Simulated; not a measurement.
(100) slab cut from the bulk of Yb$_{3}$Si$_{5}$, 15 Å of vacuum:

```yaml
crystal:
  lattice:
    - [4.18741, 0.00000, 0.00000]
    - [0.00000, 6.54965, 0.00000]
    - [0.00000, 0.00000, 24.75835]
  atoms:
    - { symbol: Yb, position: [0.00000, 0.68010, 0.30293] }
    - { symbol: Si, position: [0.50000, 0.00000, 0.30908] }
    - { symbol: Si, position: [0.50000, 0.36731, 0.32465] }
    - { symbol: Si, position: [0.50000, 0.76539, 0.38545] }
    - { symbol: Yb, position: [0.00000, 0.13980, 0.38545] }
    - { symbol: Si, position: [0.50000, 0.36731, 0.44625] }
    - { symbol: Si, position: [0.50000, 0.00000, 0.46182] }
    - { symbol: Yb, position: [0.00000, 0.68010, 0.46797] }
    - { symbol: Yb, position: [0.00000, 0.18010, 0.53203] }
    - { symbol: Si, position: [0.50000, 0.50000, 0.53818] }
    - { symbol: Si, position: [0.50000, 0.86731, 0.55375] }
    - { symbol: Si, position: [0.50000, 0.26539, 0.61455] }
    - { symbol: Yb, position: [0.00000, 0.63980, 0.61455] }
    - { symbol: Si, position: [0.50000, 0.86731, 0.67535] }
    - { symbol: Si, position: [0.50000, 0.50000, 0.69092] }
    - { symbol: Yb, position: [0.00000, 0.18010, 0.69707] }
```

These are results of an electronic-structure code, DFT PBE, scalar-relativistic, plane waves, PAW, not measurements. Cutoff 420 eV; k points 8×6×1 on the computed 16-atom cell (Γ-centred); Gaussian smearing, width 0.10 eV; no spin polarisation. A dipole correction removes the field between periodic images along c.

This base run converges in 18 iterations with a largest force of 0.681 eV/Å and a work function of 3.38 eV on the top face.

Settings are then changed, some of them on purpose to poor values; changes count from the base run, and γ keeps the base's bulk energy.

Q: What does each change do? cutoff 360 eV; k mesh 12×9×1; spin: collinear; occupations gaussian 0.01 eV; occupations gaussian 1.5 eV; no dipole correction, vacuum of 8 Å; the slab 1 repeat of the bulk cell thicker; functional LDA.

A: 
```csv
change,outcome,SCF iterations,ΔE at zero smearing (meV/atom),Δγ (J/m²),Δφ top (eV),largest force (eV/Å)
cutoff 360 eV,converged (cutoff below recommended),17,+2.0,,0.00,0.680
k mesh 12×9×1,converged,19,-0.4,-0.002,0.00,0.681
spin: collinear,converged (seeded moment not kept),38,0.0,0.000,0.00,0.681
occupations gaussian 0.01 eV,converged,17,-0.1,-0.001,-0.03,0.692
occupations gaussian 1.5 eV,converged,20,-52.0,-0.243,+0.33,0.380
"no dipole correction, vacuum of 8 Å",converged,20,-0.5,-0.002,,0.681
the slab 1 repeat of the bulk cell thicker,converged,23,-89.8,-0.009,+0.04,0.728
functional LDA,converged,27,,,+0.25,0.823
```

Spin-orbit coupling is left out, which matters for the bands of heavy elements. Without a Hubbard U the f levels lie too near the Fermi level, so gaps, band edges and the localisation of f electrons are unreliable. Yb3Si5 comes from a database of computed cells and wasn't matched to a measured crystal.

Wall-clock times: PBE cell relaxation (8 atoms), 6.6 s; PBE single point (8 runs, 16 to 24 atoms), 15 s to 1.7 min each; LDA single point (16 atoms), 36 s. They ran on 4 threads of AMD EPYC 9R45 (Zen 5). Launch command: `dft run input.yaml --threads 4 --pin off --max-ram 10240MiB --backend cpu --events-out ev --progress --plain --runs-dir out`. The times give a sense of scale, and aren't a controlled comparison. The hosts were shared, and the program was a development build.
